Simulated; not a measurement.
# SnSe: a single-point run

Aim: a sound single-point run of SnSe. The structure is shown as the input types it.

Method: density functional or hybrid calculation with the settings of its input, plane waves (as first typed).

8 further runs of the same task are left out: 2 for a known fault of the program, 6 that didn't finish.

## Step 1: The starting structure

It takes space group Fm-3m (No. 225, cubic). Conventional cell: a = 5.970 Å, b = 5.970 Å, c = 5.970 Å, α = 90.00°, β = 90.00°, γ = 90.00°. Sn (site symmetry m-3m) is surrounded by 6 Se at 2.98 Å. Around Se (site symmetry m-3m) lie 6 Sn at 2.98 Å.

Coordinates:

```cif
data_structure
_symmetry_space_group_name_H-M 'P 1'
_symmetry_Int_Tables_number 1
_cell_length_a 4.2213
_cell_length_b 4.2213
_cell_length_c 4.2213
_cell_angle_alpha 60.000
_cell_angle_beta 60.000
_cell_angle_gamma 60.000
_cell_volume 53.19
loop_
_atom_site_label
_atom_site_type_symbol
_atom_site_fract_x
_atom_site_fract_y
_atom_site_fract_z
_atom_site_occupancy
Sn1 Sn 0.00000 0.00000 0.00000 1
Se1 Se 0.50000 0.50000 0.50000 1
```

## Step 2: The run

input.yaml

```yaml
crystal:
  lattice:
    - [0.0, 2.9848894912, 2.9848894912]
    - [2.9848894912, 0.0, 2.9848894912]
    - [2.9848894912, 2.9848894912, 0.0]
  atoms:
    - { symbol: Sn, position: [0.0, 0.0, 0.0] }
    - { symbol: Se, position: [0.5, 0.5, 0.5] }
kpoints:
  mp_grid: { grid: [6, 6, 6] }
hamiltonian:
  xc: pbe
scf:
  occupations: { method: fixed }
  n_extra_bands: 4
  max_iter: 88
output:
  forces: true
  stress: true
  eigenvalues: true
basis:
  ecutrho_ratio: 1
```

Command:

```
dft run input.yaml --threads 4 --pin off --max-ram 3686MiB --backend cpu --events-out ev --progress --plain --runs-dir out
```

Q: Will this input give a usable result? If not, why, and what should change?

This run ends as converged, with warnings (cutoff below recommended). Its log warns: «basis.ecutrho_ratio = 1 (ecutrho = 420 eV) is below the records' recommended 1680 eV»

The suspect setting: basis.ecutrho_ratio is 1. The grid or cutoff for the density and potential is too coarse for the wavefunction basis: a density holds Fourier components up to twice the waves' wavevector.

The test: delete basis.ecutrho_ratio (the default then holds).

Cost: of two timed runs behind this (inputs of 2 atoms), the shorter needed 0.46 s of wall time and the longer 0.52 s, on 4 threads (processor not recorded). For example: PBE single point, 0.46 s. The program was a development build.
